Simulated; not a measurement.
Crystal: CaSi2.

```
Ca Si
1.0
     1.91913    1.10801    5.27851
    -1.91913    1.10801    5.27851
     0.00000   -2.21602    5.27851
Ca Si
1 2
Direct
  0.00000 0.00000 0.00000
  0.19684 0.19684 0.19684
  0.80316 0.80316 0.80316
```

The cell is a database's computed one.

- Program: an electronic-structure code
- Task: relaxation of cell and atoms
- Functional: BLYP
- Dispersion: D3(BJ)
- Potentials or basis: built-in PAW
- Cutoff: 420 eV (not typed: the program's choice for these potentials)
- k mesh: 8 × 8 × 8
- Occupations: fermi-dirac, width 0.05 eV
- Spin: no spin polarisation

At the start: volume 22.45 Å³/atom.

Q: How do energy, volume and symmetry change on relaxing?

A: It ends after 6 steps and the volume is 21.37 Å³/atom (-4.8 %); space group R-3m (No. 166, to 0.05 Å).

The path:
```
step  energy change (eV)  largest force (eV/Å)  volume (Å³)
   1              0.0000                0.1853        67.35
   2             -0.0290                0.2628        63.31
   3             -0.0352                0.0277        64.25
   4             -0.0353                0.0112        64.15
   5             -0.0354                0.0001        64.10
   6             -0.0351                0.0001        64.10
```

Final structure:
```
Ca Si
1.0
     1.89255    1.09266    5.16603
    -1.89255    1.09266    5.16603
     0.00000   -2.18532    5.16603
Ca Si
1 2
Direct
  0.00000 0.00000 0.00000
  0.19834 0.19834 0.19834
  0.80166 0.80166 0.80166
```

Caveat: the plane-wave basis is chosen anew once the cell has moved, so the energies of steps on either side of that aren't comparable; the PAW data sets come from PBE, with cores solved anew for the run's functional, which leaves a small shift of forces and pressure.

Time and hardware: the BLYP+D3(BJ) cell relaxation behind this (3 atoms in its input) took 4.4 s of wall time on 2 threads of Intel Xeon 6975P-C (Granite Rapids), with a peak memory of 0.42 GiB. The command was `dft run input.yaml --threads 2 --pin off --max-ram 5632MiB --backend cpu --events-out ev --progress --plain --runs-dir out`. The host was shared with other jobs. The program was a development build.
